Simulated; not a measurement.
A plane-wave DFT run (scalar-relativistic PAW potentials unless the input names others): input and command.

```yaml
crystal:
  lattice:
    - [3.7395074215, 0.0, 0.0]
    - [-1.8697537107, 3.2385084246, 0.0]
    - [0.0, 0.0, 14.1110834626]
  atoms:
    - { symbol: Sn, position: [0.3333333333, 0.6666666667, 0.624999931] }
    - { symbol: Sn, position: [0.6666666667, 0.3333333333, 0.124999931] }
    - { symbol: S, position: [0.6666666667, 0.3333333333, 0.7288500743] }
    - { symbol: S, position: [0.3333333333, 0.6666666667, 0.2288500743] }
    - { symbol: S, position: [0.0, 0.0, 0.0211519947] }
    - { symbol: S, position: [0.0, 0.0, 0.5211519947] }
basis:
  ecutwfc: 420
kpoints:
  mp_grid: { grid: [12, 12, 2] }
hamiltonian:
  xc: b3-lyp
scf:
  occupations: { method: gaussian, width: 0.02 }
  max_iter: 100
output:
  forces: true
  eigenvalues: true
  stress: true
```

```bash
dft run input.yaml --threads 1 --pin off --max-ram 2560MiB --backend cpu --events-out ev --progress --plain --runs-dir out
```

Question: Will this input run?

Answer: The program refuses it, because of an unknown functional (hamiltonian.xc: "pbe" → "b3-lyp"; the functional meant is spelt b3lyp). With the sound run's settings it is accepted.

Abridged log:
```
Error: YAML parse error: error: line 18 column 7: hamiltonian.xc: unknown variant `b3-lyp`, expected one of `lda`, `lda-pw`, `pw92`, `pbe`, `pbesol`, `rpbe`, `revpbe`, `blyp`, `pbe0`, `revpbe0`, `b3lyp`, `b3lyp5`, `hse06`, `wpbeh`, `hiss`, `lc_wpbe`, `cam_b3lyp`, `hf`, `r2scan`, `r2scanh`, `r2scan0`, `r2scan50`
  --> <input>:18:7
   |
16 |   mp_grid: { grid: [12, 12, 2] }
17 | hamiltonian:
18 |   xc: b3-lyp
   |       ^ hamiltonian.xc: unknown variant `b3-lyp`, expected one of `lda`, `lda-pw`, `pw92`, `pbe`, `pbesol`, `rpbe`, `revpbe`, `blyp`, `pbe0`, `revpbe0`, `b3lyp`, `b3lyp5`, `hse06`, `wpbeh`, `hiss`, `lc_wpbe`, `cam_b3lyp`, `hf`, `r2scan`, `r2scanh`, `r2scan0`, `r2scan50`
19 | scf:
20 |   occupations: { method: gaussian, width: 0.02 }
   |
```